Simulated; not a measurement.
## Li₂Ge₂O₅: which input changes reach the field gradients?

Cell: a Materials Project structure (computed, not necessarily an observed phase), atoms as given.

Space group Ccc2 (No. 37); a = 5.9417, b = 15.2926, c = 4.9491 Å.

| site | Wyckoff | site symmetry | x | y | z |
| --- | --- | --- | --- | --- | --- |
| Li | 8d | 1 | 0.8509 | 0.0555 | 0.3952 |
| Ge | 8d | 1 | 0.6608 | 0.1457 | 0.9011 |
| O9 | 8d | 1 | 0.1599 | 0.0661 | 0.5090 |
| O11 | 4c | ..2 | 0.7500 | 0.7500 | 0.4944 |
| O14 | 8d | 1 | 0.6138 | 0.8654 | 0.0474 |

One atom of each set is listed; the run and its k-mesh use a cell of 18 atoms with edges of 8.20, 8.20, 4.95 Å.

Reference run. Method: Kohn–Sham DFT, PBE, plane waves and PAW, scalar-relativistic, 420 eV cutoff, Γ-centred 4×4×4 k-points, Fermi–Dirac smearing 0.02 eV.

It gives V_zz (10²¹ V/m²) O11 13.83 (η 0.31), Ge -9.07 (η 0.37), among others. Each of these runs changes the input as listed (caps on SCF iterations aside):

A. basis.ecutwfc: not typed → 25.7 Ry
B. crystal.symmetry: not typed → {detect: false}; scf.n_extra_bands: not typed → 4

Task: Which of these changes matter for the gradients?

Result: 

```
run  O11 V_zz (η)   Ge V_zz (η)  largest change of a gradient tensor, all atoms                                         note
  A  13.64 (0.31)  -9.05 (0.37)                                            0.18  converged; cutoff below the recommended one
  B  13.83 (0.31)  -9.07 (0.37)                                            0.00                                    converged
```

Run A moves them most, on O11 (V_zz from 13.83 to 13.64).

On the reference run: At this cell the PBE pressure is 5 GPa, so with PBE the cell would grow if it were relaxed. The entry's cell may itself be off. The largest force is 0.4 eV/Å, so the atoms aren't at the calculated equilibrium and relaxing them would move these values. With these PAW files V_zz is typically within 2 to 3 % of all-electron values, but misses above 10 % occur on Li.

Cost: 3 timed runs behind this (inputs of 18 atoms) needed 34 to 76 s of wall time each, on one thread of Arm Neoverse V2. Launch command: `dft run input.yaml --threads 1 --pin off --max-ram 2560MiB --backend cpu --events-out ev --progress --plain --runs-dir out`. The hosts were shared, and the program was a development build.
